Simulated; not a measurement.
# Na2Te: biaxial strain in the a-b plane

The task here is to estimate one member of a computed series from the others.

The COD entry's cell or inner coordinates are ideal or old and differ from later refinements, so a difference from it is no clean test against experiment.

Method: DFT PBEsol, scalar-relativistic, plane waves, PAW.

## The system as given

It takes space group Fm-3m (No. 225, cubic). The conventional cell has a = 7.246 Å, b = 7.246 Å, c = 7.246 Å, α = 90.00°, β = 90.00°, γ = 90.00°. Na (site symmetry -43m) has 4 Te at 3.14 Å in its first shell of neighbours. Te (site symmetry m-3m) has 8 Na at 3.14 Å in its first shell of neighbours.

As a file:

```cif
data_structure
_symmetry_space_group_name_H-M 'P 1'
_symmetry_Int_Tables_number 1
_cell_length_a 5.1234
_cell_length_b 5.1234
_cell_length_c 7.2455
_cell_angle_alpha 90.000
_cell_angle_beta 90.000
_cell_angle_gamma 90.000
_cell_volume 190.19
loop_
_atom_site_label
_atom_site_type_symbol
_atom_site_fract_x
_atom_site_fract_y
_atom_site_fract_z
_atom_site_occupancy
Na1 Na 0.00000 0.50000 0.75000 1
Na2 Na 0.50000 0.00000 0.75000 1
Na3 Na 0.50000 0.00000 0.25000 1
Na4 Na 0.00000 0.50000 0.25000 1
Te1 Te 0.00000 0.00000 0.00000 1
Te2 Te 0.50000 0.50000 0.50000 1
```

The unstrained cell was computed beforehand with the same settings: E(σ→0) = -19711.9215 eV for 6 atoms, gap 2.02 eV over the zone.

The first run:

input.yaml

```yaml
crystal:
  lattice:
    - [3.5684144883, 3.5684144883, 0.0]
    - [-3.5684144883, 3.5684144883, 0.0]
    - [0.0, 0.0, 7.3107212563]
  atoms:
    - { symbol: Na, position: [0.0, 0.5, 0.75] }
    - { symbol: Na, position: [0.5, 0.0, 0.75] }
    - { symbol: Na, position: [0.5, 0.0, 0.25] }
    - { symbol: Na, position: [0.0, 0.5, 0.25] }
    - { symbol: Te, position: [0.0, 0.0, 0.0] }
    - { symbol: Te, position: [0.5, 0.5, 0.5] }
basis:
  ecutwfc: 420
kpoints:
  mp_grid: { grid: [6, 6, 4] }
hamiltonian:
  xc: pbesol
scf:
  occupations: { method: gaussian, width: 0.02 }
output:
  forces: true
  stress: true
  eigenvalues: true
relax:
  adjacent_minimum: "off"
  f_tol: 0.008
  max_steps: 40
  cell: { stress_tol: 0.015, fix: [a, b, gamma] }
```

Run with:

```bash
$ dft run input.yaml --threads 1 --pin off --max-ram 2560MiB --backend cpu --events-out ev --progress --plain --runs-dir out
```

Steps of the session up to this table: Strain -1.5 %; Band edges over the zone at -1.5 %; The cell strained by +1.5 %; The gap over the whole zone at +1.5 %; Strain -3.0 %; Seeking the band edges at -3.0 %; At +3.0 %; The gap over the whole zone at +3.0 %; Strain -4.5 %; Seeking the band edges at -4.5 %; At +4.5 %; Band edges over the zone at +4.5 %.

One of the session's tables, all rows but one given; the rest of the session is left out.

It belongs to the step «Energy, stress and gap against strain». Lengths are those of the vectors of the cell that was run; stresses in GPa:

```
strain (%)  ΔE (meV/atom)  a (Å)  b (Å)  c (Å)  gap (eV)
      -4.5           15.9  4.893  4.893  7.513      2.07
      -3.0            7.0  4.970  4.970  7.422      2.06
      -1.5            1.7  5.047  5.047  7.333      2.05
      +0.0            0.0  5.123  5.123  7.246      2.02
      +1.5            1.6  5.200  5.200  7.166      1.94
      +3.0              ?      ?      ?      ?         ?
      +4.5           14.2  5.354  5.354  7.019      1.77
```

Estimate the missing values for strain (%) = +3.0.

Worked estimate for «ΔE (meV/atom)». A straight line through the neighbours (1.5, 1.6) and (4.5, 14.2) gives 1.6 + (14.2 − 1.6) × (3.0 − 1.5) / (4.5 − 1.5) = 7.9; a parabola fitted to 3 rows on both sides gives 6.3.

As computed: ΔE (meV/atom): 6.4; a (Å): 5.277; b (Å): 5.277; c (Å): 7.090; gap (eV): 1.86. In «ΔE (meV/atom)» the line misses by +1.5 and the parabola by -0.1.

ΔE is over the unstrained cell. Stress in GPa, positive in compression, on the Cartesian axes of the input. Gaps are Kohn-Sham gaps over the whole zone.

Caveats from the session: The gap runs from 2.07 eV at -4.5 % through 2.02 to 1.77 eV at +4.5 %.

Time and hardware: 15 timed runs behind this (inputs of 3 to 6 atoms) needed 10 to 57 s of wall time each (median 26 s), on one thread of Arm Neoverse V1 or Intel Xeon Platinum 8375C (Ice Lake). Of these: PBEsol single point (6 atoms), 13 s; PBEsol cell relaxation (7 runs, 3 to 6 atoms), 10 to 37 s each. The times give a sense of scale, and aren't a controlled comparison. The hosts were shared, and the program was a development build.
